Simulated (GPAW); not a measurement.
ScF3:

```
CELL_PARAMETERS angstrom
4.01245 0.00000 0.00000
0.00000 4.01245 0.00000
0.00000 0.00000 4.01245
ATOMIC_POSITIONS crystal
Sc 0.00000 0.00000 0.00000
F 0.00000 0.00000 0.50000
F 0.00000 0.50000 0.00000
F 0.50000 0.00000 0.00000
```

Base run:

* Program: GPAW 26.7.0
* Functional: SCAN
* Potentials or basis: GPAW PAW data sets (gpaw-data 1.2.1)
* Cutoff: 800 eV
* Basis: pw
* k mesh: 6 × 6 × 6
* Occupations: fermi-dirac, width 0.05 eV
* Spin: no spin polarisation

Its results: band gap on the k mesh 7.12 eV, indirect (least direct gap 7.64 eV); pressure -0.8 GPa.

The run is repeated on the same cell with these changes: functional from SCAN to r2SCAN; k mesh from 6 × 6 × 6 to 7 × 7 × 7. What comes out?

Band gap on the k mesh 7.09 eV, indirect (least direct gap 7.59 eV); pressure -0.2 GPa.

Several settings changed at once, so the effect can't be laid on one alone.

Caveats: the PAW data sets were made with another functional, which shifts forces and pressure a little; an odd mesh through Γ misses points on the zone boundary, where band edges often lie (some runs).

Not every run made on this cell is shown here.

Of two timed runs behind this (inputs of 4 atoms), the shorter took 3.8 min of wall time and the longer 6.7 min, on one thread of Arm Neoverse V2 or Intel Xeon 6975P-C (Granite Rapids). For example: SCAN band structure, 6.7 min. The hosts were shared with other jobs.
